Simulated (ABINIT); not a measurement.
The system is TaC.

```
CELL_PARAMETERS angstrom
0.00000 2.22300 2.22300
2.22300 0.00000 2.22300
2.22300 2.22300 0.00000
ATOMIC_POSITIONS crystal
Ta 0.00000 0.00000 0.00000
C 0.50000 0.50000 0.50000
```

Base run:

| Item | Value |
| --- | --- |
| Program | ABINIT 10.8.3 (patched build) |
| Functional | PBE |
| Potentials or basis | JTH PAW PBE v2.0 |
| Cutoff | 517 eV |
| k mesh | 10 × 10 × 10 |
| Occupations | fermi-dirac, width 0.05 eV |
| Spin | no spin polarisation |

Its results: band gap on the k mesh none (metal or under the smearing width); pressure 6.6 GPa.

Q: The run is repeated on the same cell with these changes: functional from PBE to revPBE; spin from no spin polarisation to spin-orbit coupling, no magnetisation. What comes out?

A: Band gap on the k mesh none (metal or under the smearing width); pressure 10.0 GPa.

Several settings changed at once, so the effect can't be laid on one alone.

Caveats: spin-orbit coupling is left out, which moves the levels of the heavy elements (some runs); the PAW data sets were made with another functional, which shifts forces and pressure a little (some runs).

Wall-clock times with 2 atoms in the input: PBE band structure, 50 s; revPBE band structure with spin-orbit coupling, 4.1 min. They ran on one thread of Intel Xeon Platinum 8259CL (Skylake/Cascade Lake). Launch command: `abinit run.abi > log 2>&1`. This isn't a like-for-like benchmark. The hosts were shared with other jobs.
